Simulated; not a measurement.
A crystal relaxed with r2SCAN has space group I4/mcm (No. 140) and a = 8.575 Å, c = 15.653 Å.

```json
{"atom": "Cs", "site": "4a", "x": "0.0000", "y": "0.0000", "z": "0.2500"}
{"atom": "Xx", "site": "8h", "x": "0.6874", "y": "0.1874", "z": "0.0000"}
{"atom": "Br", "site": "16l", "x": "0.8402", "y": "0.3402", "z": "0.1273"}
{"atom": "Br", "site": "4c", "x": "0.5000", "y": "0.5000", "z": "0.0000"}
```

The r2SCAN gap is indirect, 2.70 eV (k = (0.219, -0.229, -1/2) to M), below the direct gap of 2.87 eV at M. A second conduction valley, at Γ, lies only 4 meV higher, so their order isn't settled. The HSE06 gap is indirect, 3.17 eV (k = (0.219, -0.229, -1/2) to M), below the direct gap of 3.33 eV at M. A second conduction valley, at Γ, lies only 5 meV higher, so their order isn't settled. With PBE the valence top lies at G–M (0.20 of the way from G) and the conduction bottom at M, 2.39 eV higher; the smallest vertical gap, at M, is 2.56 eV. A second conduction valley, at Γ, lies only 5 meV higher, so their order isn't settled. Meshes: r2SCAN 4×4×4, HSE06 4×4×4, PBE 4×4×4. r2SCAN's ε∞ is 4.5 along x and y, 3.4 along z.

Question: Which element is Xx?
A. Pb
B. Ti
C. Zr
D. Sn

Answer: D. Xx is Sn: CsSn2Br5 (I4/mcm) from a database of computed structures. Cs has 10 Br at 3.75–3.91 Å; Sn has 4 Br at 2.72–3.13 Å; Br has 1 Sn at 2.72 Å and 2 Cs at 3.75 Å; Br has 4 Sn at 3.13 Å and 2 Cs at 3.91 Å.

No spin polarisation and no zero-point or thermal motion.

Spin-orbit coupling is left out, which matters wherever the heavy atoms make up the band edges.

Where an edge lies off the special points, it is a point of the mesh or the k point where a search put PBE's edge or least direct gap, reused for the other functionals, whose own edges may lie a little apart; PBE's own value is read along its path and can be a few hundredths of an eV high.

Coordinates of k points refer to the reciprocal vectors of the primitive cell of the runs.

For a response run the program warns that the ground state's bands aren't all converged, so ε∞ carries an extra error.

Run times: 7 timed runs behind this (inputs of 16 atoms) needed 11 s to 7.6 min of wall time each (median 32 s), on one NVIDIA H100 GPU, with 2 threads of AMD EPYC 7R13 (Zen 3). Of these: PBE band structure, 11 s; r2SCAN single point, 15 s; PBE relaxation, 17 s; r2SCAN relaxation, 32 s; HSE06 single point, 7.2 min. The times give a sense of scale, and aren't a controlled comparison. The hosts were shared, so the times are rough. The program was a development build.
